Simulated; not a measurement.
## SrC2: strain energy, fitted

SrC2, C2/c, a = 6.955 Å, b = 4.368 Å, c = 7.727 Å, β = 107.5°. The structure is a COD entry; whether it is the stable form wasn't checked. The program: PBEsol, PAW, 420 eV, Γ-centred 4×6×4 mesh on 12 atoms, Gaussian smearing 0.02 eV; no spin polarisation. Series: uniaxial strain along c, with a, b and atoms relaxed; x is the strain in per cent. y is the free energy over the unstrained cell, V0 = 18.652 Å³/atom.

| x (%) | y (meV/atom) |
| --- | --- |
| -4.0 | 2.01 |
| -2.0 | 0.51 |
| 0.0 | 0.00 |
| 2.0 | ? |
| 4.0 | 2.17 |

Problem. Fit y = c2 x² + c3 x³ to the other rows, turn c2 into a modulus, and predict the missing energy.

Solution. Least squares on the rows shown. y = 0.1306 x² + 0.001252 x³. In eV per unit strain² c2 is 1.306; this is Young's modulus along the axis (E = ½ Y V0 ε²): 2 × 1.306 × 160.2 / (18.652) = 22 GPa. Energies this small carry numerical noise of a few hundredths of a meV. At x = 2.0 the fit asked for gives 0.53 meV/atom. The run gave 0.52 meV/atom, so the fit is 0.01 meV/atom too high, a small miss on the scale of the series.

Time and hardware: 10 of the runs behind this (inputs of 12 atoms) needed 21 s to 5.5 min of wall time each (median 2.3 min), on one thread of Intel Xeon Platinum 8259CL (Skylake/Cascade Lake). The hosts were shared with other jobs. The program was a development build.
